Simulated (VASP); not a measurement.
Runs of VASP 6.6.1 on MgTe. It takes space group P6_3mc (No. 186, hexagonal). The conventional cell has a = 4.520 Å, b = 4.520 Å, c = 7.330 Å, α = 90.00°, β = 90.00°, γ = 120.00°. Te (site symmetry 3m) has 4 Mg at 2.74 to 2.82 Å as nearest neighbours. Mg (site symmetry 3m) is surrounded by 4 Te at 2.74 to 2.82 Å. 

```tsv
task	level	potentials or basis	cell	k mesh	cutoff (eV)	smearing	grid for exact exchange (PRECFOCK)	exchange at q = 0	optimiser	other keys	gap on the mesh (eV)	pressure (GPa)	relaxed volume (Å³/atom)	largest force (eV/Å)
single point	LDA	VASP PAW LDA potentials, release 64 (Te_GW, Mg_GW)	as given	7 × 7 × 4	550	gaussian 0.05 eV	-	-	-	-	2.34	-0.1	-	(b)
single point	r2SCANh	VASP PAW PBE potentials, release 64 (Te, Mg)	as given	5 × 5 × 3	520	gaussian 0.01 eV	Fast	default	-	-	3.71	1.4	-	0.24
density of states	TB-mBJ	VASP PAW PBE potentials, release 64 (Te, Mg)	atoms moved at random, drawn with an rms of 0.15 Å	7 × 7 × 4	520	tetrahedron	-	-	-	-	3.12	-	-	-
relaxation of cell and atoms	optPBE-vdW	VASP PAW PBE potentials, release 64 (Te, Mg)	relaxed	7 × 7 × 4	600	gaussian 0.05 eV	-	-	vasp	-	(a)	0.0	34.51	-
relaxation of cell and atoms	BLYP+D4	VASP PAW PBE potentials, release 64 (Te, Mg)	relaxed	7 × 7 × 4	600	gaussian 0.01 eV	-	-	LBFGS	ISYM = 0	(c)	0.0	33.10	-
```

Alike in all rows: no spin polarisation.

Question: Fill in the values left out.

Answer: (a) 2.42; (b) 0.22; (c) 2.66.

Caveats: spin-orbit coupling is left out, which moves the levels of the heavy elements; the PAW data sets were made with another functional, which shifts forces and pressure a little (some runs); an odd mesh through Γ misses points on the zone boundary, where band edges often lie (some runs).

A k mesh can miss the band edges, and the runs leave out spin-orbit coupling on Te.

Timing: 5 timed runs behind this (inputs of 4 atoms) needed 37 s to 20 min of wall time each (median 7 min), on one MPI rank of Intel Xeon Platinum 8488C (Sapphire Rapids). Of these: LDA single point, 37 s; r2SCANh single point, 6.5 min; optPBE-vdW cell relaxation, 11 min; BLYP+D4 cell relaxation, 20 min. Each time covers all that its run computed. The hosts were shared with other jobs, which can slow a run.
